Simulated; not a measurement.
**HfBrN: computed properties**

The calculation used DFT r2SCAN, scalar-relativistic, plane waves, PAW.

Plane waves to 500 eV, a k mesh through Γ of 8×8×4 on the computed 6-atom cell and Gaussian smearing (0.02 eV); no spin polarisation.

The structure is relaxed at this level of theory with its symmetry kept. Whether it is the stable form of this composition wasn't checked.

```
Hf Br N
1.0
     3.56832    0.00000    0.00000
     0.00000    4.11000    0.00000
     0.00000    0.00000    8.97810
Hf Br N
2 2 2
Direct
  0.00000 0.50000 0.09600
  0.50000 0.00000 0.90400
  0.50000 0.50000 0.32736
  0.00000 0.00000 0.67264
  0.50000 0.50000 0.96633
  0.00000 0.00000 0.03367
```

Formation energy from the elements' standard states (Br, Hg as crystals; uncorrected)?

-1.910 eV/atom.

Generalised Kohn–Sham band gap?

2.52 eV, direct at Γ.

Löwdin character of the top 1 eV of the valence band?

N 2p 75 %, Br 4p 13 %.

Löwdin character of the lowest 1 eV of the conduction band?

Hf 5d 81 %, N 2p 10 %.

Electron masses at the edge by Cartesian direction of the standard setting (m_e; degenerate bands sorted by energy; no spin-orbit coupling)?

x: 0.36; y: 0.31; z: over 30.

Hole masses at the edge by Cartesian direction of the standard setting (m_e; degenerate bands sorted by energy; no spin-orbit coupling)?

x: 0.34; y: 0.51; z: 17.

Bader charges (e)?

Hf (2 in the cell) 2.42, Br (2 in the cell) -0.66, N (2 in the cell) -1.76.

Spin-orbit coupling is left out, which matters for the bands of heavy elements. Each cell of HfBrN holds layers, and where no dispersion correction was added their binding is poorly described.

Run times: 10 of the runs behind this (inputs of 2 to 6 atoms) needed 19 s to 17 min of wall time each (median 87 s), on one thread of Arm Neoverse N1 (where recorded). Among them: r2SCAN single point, 84 s; r2SCAN fixed-volume relaxation (4 runs), 89 s to 2.1 min each; r2SCAN cell relaxation, 17 min. Each time covers all that its run computed. Some hosts were shared, so the times are rough. The program was a development build.
